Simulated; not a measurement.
Computed with DFT PBE, scalar-relativistic, plane waves, PAW.

Plane waves to 420 eV, a k mesh through Γ of 8×8×8 on the computed 6-atom cell and Gaussian smearing (0.10 eV); no spin polarisation.

```
CELL_PARAMETERS angstrom
0.00000 3.88694 3.88694
3.88694 0.00000 3.88694
3.88694 3.88694 0.00000
ATOMIC_POSITIONS crystal
Ca 0.00000 0.00000 0.00000
Au 0.75000 0.75000 0.75000
Au 0.38413 0.84762 0.38413
Au 0.38413 0.38413 0.84762
Au 0.38413 0.38413 0.38413
Au 0.84762 0.38413 0.38413
```

Question: Is this geometry at equilibrium? Which atom feels the largest force?

Answer: It isn't. Atom 6 (Au) feels (-2.86, 2.86, 2.86) eV/Å, 4.947 eV/Å in size, and symmetry-related atoms feel the same size.

Question: Give all forces and the stress.

Answer:
| atom | Fx | Fy | Fz |
| --- | --- | --- | --- |
| Ca1 | 0.000 | 0.000 | 0.000 |
| Au2 | 0.000 | 0.000 | 0.000 |
| Au3 | 2.856 | -2.856 | 2.856 |
| Au4 | 2.856 | 2.856 | -2.856 |
| Au5 | -2.856 | -2.856 | -2.856 |
| Au6 | -2.856 | 2.856 | 2.856 |
Stress (GPa, compression positive):
```
9.60 0.00 0.00
0.00 9.60 0.00
0.00 0.00 9.60
```

Spin–orbit coupling is left out, which can shift energies with elements as heavy as these.

The PBE single point behind this (6 atoms in its input) took 44 s of wall time on one thread (processor not recorded). The command was `dft run input.yaml --threads 1 --pin off --max-ram 1331MiB --backend cpu --events-out ev --progress --plain --runs-dir out`. The program was a development build.
